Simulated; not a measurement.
Li2CO3 — 17O NMR of the central transition

Cell: a COD entry, its atoms then relaxed with PBE in this cell.

Space group C2/c (No. 15); a = 8.3593, b = 4.9725, c = 6.1975 Å, β = 114.83°.

```
site  Wyckoff  site symmetry       x       y       z
  Li       8f              1  0.6976  0.9472  0.8358
   C       4e              2  0.5000  0.5670  0.2500
  O7       4e              2  0.5000  0.8244  0.2500
  O9       8f              1  0.1475  0.9358  0.3127
```

One atom of each set is listed; the run and its k-mesh use a cell of 12 atoms with edges of 4.86, 4.86, 6.20 Å.

All values are calculated (DFT, PBE, plane waves and PAW (field gradients read without the response of the frozen cores, which leaves them typically 4 to 6 % off), scalar-relativistic, 420 eV cutoff, Γ-centred 5×5×4 k-points, Fermi–Dirac smearing 0.02 eV), not measured.

17O has I = 5/2 and Q = -25.58 mb (Pyykkö 2018); at 21.1 T its Larmor frequency is ν₀ = 121.8 MHz. Only the quadrupole interaction is simulated: positions count from each site's isotropic chemical shift, and J coupling is left out, as are shift anisotropy and dipolar coupling, which fast spinning averages.

**Question.** Simulate the second-order pattern (fast magic-angle spinning, Gaussian broadening 0.4 kHz) of site O7 (1 C at 1.28 Å, 2 Li at 1.89 Å; also 2 Li at 3.10 Å).

**Answer.** The calculation gives C_Q = 7.58 MHz and η = 0.98, so ν_Q = 1.14 MHz and the centre of gravity lies at -30.6 ppm (-3.73 kHz).

```
offset (kHz)  height
      -8.656       0
      -8.361       2
      -8.065      11
      -7.770      16
      -7.474      17
      -7.179      17
      -6.883      18
      -6.588      19
      -6.292      20
      -5.997      21
      -5.701      23
      -5.406      24
      -5.110      27
      -4.815      37
      -4.519      64
      -4.224      92
      -3.928     100
      -3.633      74
      -3.337      57
      -3.042      49
      -2.746      43
      -2.451      39
      -2.156      36
      -1.860      33
      -1.565      31
      -1.269      29
      -0.974      28
      -0.678      27
      -0.383      25
      -0.087      17
       0.208       3
       0.504       0
```

The relaxation (5 steps) took 21 s of wall time (21 s of CPU time) and 0.51 GiB at its peak, on 1 thread of Intel Xeon Platinum 8488C (Sapphire Rapids) (x86_64; 16 cores open to the job, memory cap 3.0 GiB, no GPU), a shared host with a load of 0.2 a core.
